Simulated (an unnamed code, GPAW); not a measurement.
Given: the input of a run of GPAW 26.7.0 (ASE script) on MnAu2. Atoms were shifted at random by some hundredths of an Å from the given cell, which wasn't relaxed again for these runs. 

The input run.py:

```python
from ase import Atoms
from ase.dft.bandgap import bandgap
from ase.io import write
from ase.units import GPa
from ase.parallel import parprint
from gpaw import GPAW, PW, setup_paths

setup_paths.insert(0, '.')

atoms = Atoms(['Au', 'Au', 'Mn'],
              cell=[[-1.6815, 1.6815, 4.296],
                    [1.6815, -1.6815, 4.296],
                    [1.6815, 1.6815, -4.296]],
              scaled_positions=[[0.651423, 0.658672, 0.00805],
                                [0.350152, 0.339891, -0.01012],
                                [0.000587, 0.00722, 0.013288]],
              pbc=True)
atoms.set_initial_magnetic_moments([0.0, 0.0, 4.0])

calc = GPAW(mode=PW(600),
            xc='PBEsol',
            kpts={'size': (11, 11, 11), 'gamma': True},
            occupations={'name': 'fermi-dirac', 'width': 0.05},
            nbands=35,
            convergence={'density': 1e-05, 'energy': 1e-05},
            maxiter=150,
            txt='gpaw.txt')
atoms.calc = calc
energy = atoms.get_potential_energy()
forces = atoms.get_forces()
stress = atoms.get_stress()
calc.write('gs.gpw')
write('result.traj', atoms)
parprint(f'Energy: {energy:.6f} eV')
parprint('Forces (eV/A):')
parprint(forces.round(4))
parprint('Stress (GPa):', (stress / GPa).round(3))
parprint('Moments:', calc.get_magnetic_moments().round(3))
parprint('Fermi level:', round(calc.get_fermi_level(), 4), 'eV')
parprint(f'Gap: {bandgap(calc)[0]:.4f} eV, direct: {bandgap(calc, direct=True)[0]:.4f} eV')
```

Potentials or basis: PAW data sets generated in the run's folder for this functional, pw.

Run with:

```bash
$ gpaw-setup -f PBEsol Au Mn
$ OMP_NUM_THREADS=1 mpirun -n 4 gpaw python run.py
```

Problem. Set up the same calculation for the unnamed code. Potentials or basis there: all-electron LAPW, scalar-relativistic.

Solution. As run (cutoffs and basis follow the program's own potentials, and thresholds, step limits or extra output files can differ):

input.yaml

```yaml
crystal:
  lattice:
    - [-1.6815, 1.6815, 4.296]
    - [1.6815, -1.6815, 4.296]
    - [1.6815, 1.6815, -4.296]
  atoms:
    - { symbol: Au, position: [0.651423, 0.658672, 0.00805] }
    - { symbol: Au, position: [0.350152, 0.339891, -0.01012] }
    - { symbol: Mn, position: [0.000587, 0.00722, 0.013288], spin: 4.0 }
kpoints:
  mp_grid: { grid: [11, 11, 11] }
scf:
  occupations: { method: fermi_dirac, width: 0.05 }
hamiltonian:
  xc: pbesol
  pseudopotentials: { kind: all_electron, lapw: { basis_error: 0.001 } }
magnetization:
  spin_polarized: true
output:
  forces: true
  stress: true
  eigenvalues: true
  populations: true
```

Potentials or basis: all-electron LAPW, scalar-relativistic.

Run with:

```console
$ dft run input.yaml --threads 4 --pin off --max-ram 12288MiB --backend cpu --events-out ev --progress --plain --runs-dir out
```

Both were run:

|  | GPAW | unnamed code |
| --- | --- | --- |
| Pressure | 3.4 GPa | 1.2 GPa |
| Largest force | 2.172 eV/Å | 1.982 eV/Å |
| Net moment | 3.99 μB per cell | 4.00 μB per cell |

Where the unnamed code's input types no cutoff or centring, it takes its own default and a Γ-centred mesh.

The magnetic state is the one that the start led to; the real crystal's order can differ.

Pressure is positive in compression.

Wall-clock times with 3 atoms in the input: PBEsol single point in the unnamed code, 14 min on 4 threads, on Arm Neoverse V2. The hosts were shared with other jobs. The unnamed code was a development build.
